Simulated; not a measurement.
## CaHg: enthalpy under pressure, worked through

All numbers below come from an electronic-structure code, DFT PBEsol, scalar-relativistic, plane waves, PAW. Run with 420 eV cutoff, 12×12×12 k-mesh, Gaussian smearing of 0.10 eV, no spin polarisation.

Reference structure (relaxed):

```
CELL_PARAMETERS angstrom
3.71850 0.00000 0.00000
0.00000 3.71850 0.00000
0.00000 0.00000 3.71850
ATOMIC_POSITIONS crystal
Ca 0.00000 0.00000 0.00000
Hg 0.50000 0.50000 0.50000
```

Cell and atoms were relaxed at each target pressure within the start's symmetry (Pm-3m), at zero temperature; other phases can be more stable under pressure. H = E + PV with P the target; E is the free energy at the smearing used, whose derivative the pressure is, per atom and counted from zero pressure.

Spin–orbit coupling is left out, which can shift energies with elements as heavy as these.

| P (GPa) | V (Å³/atom) | E − E0 (meV) | H − H0 (meV) |
| --- | --- | --- | --- |
| 0 | 25.708 | 0.0 | 0.0 |
| 2 | 24.633 | 6.4 | 313.9 |
| 5 | 23.388 | 33.1 | 762.9 |
| 10 | 21.878 | 102.4 | 1467.9 |
| 20 | 19.895 | 282.6 | 2766.1 |
| 40 | 17.536 | 710.1 | 5088.1 |

Task: Thermodynamics gives dH/dP = V along a relaxed path. Integrate V over P by the trapezoid rule and compare with the computed enthalpies.

Result: With 1 eV/Å³ = 160.22 GPa, each step adds the mean volume times ΔP / 160.22:
```
P (GPa)  ∫V dP (meV) H − H0 (meV) difference (meV)
      2        314.2         313.9               0.3
      5        763.8         762.9               0.8
     10       1470.1        1467.9               2.2
     20       2773.7        2766.1               7.6
     40       5110.0        5088.1              21.9
```

V(P) curves upward, so the trapezoid rule runs high; integrating a smooth curve through the same points puts that excess at about 20.7 meV at 40 GPa, against the 21.9 meV found.

Task: At 40 GPa, how much of the enthalpy change is stored energy and how much is the PV term?

Result: E rises by 710 meV/atom and PV is 40 × 17.536 / 160.22 = 4378 meV/atom, so PV makes 86 % of ΔH. So between rival structures at high pressure a small difference in volume can outweigh the difference in energy: 1 % of this volume is worth 43.8 meV/atom at this pressure.

Task: What bulk modulus do the lowest pressures give?

Result: From the pressures that the runs reached, -1.99 GPa (27.138 Å³) and 1.99 GPa (24.633 Å³), B = −ΔP/Δln V = 3.98 / 0.0969 = 41 GPa, a mean over that range.

Time and hardware: 7 of the runs behind this (inputs of 2 atoms) took 11 to 16 s of wall time each (median 14 s), on one thread (processor not recorded). For example: PBEsol cell relaxation, 15 s. The program was a development build.
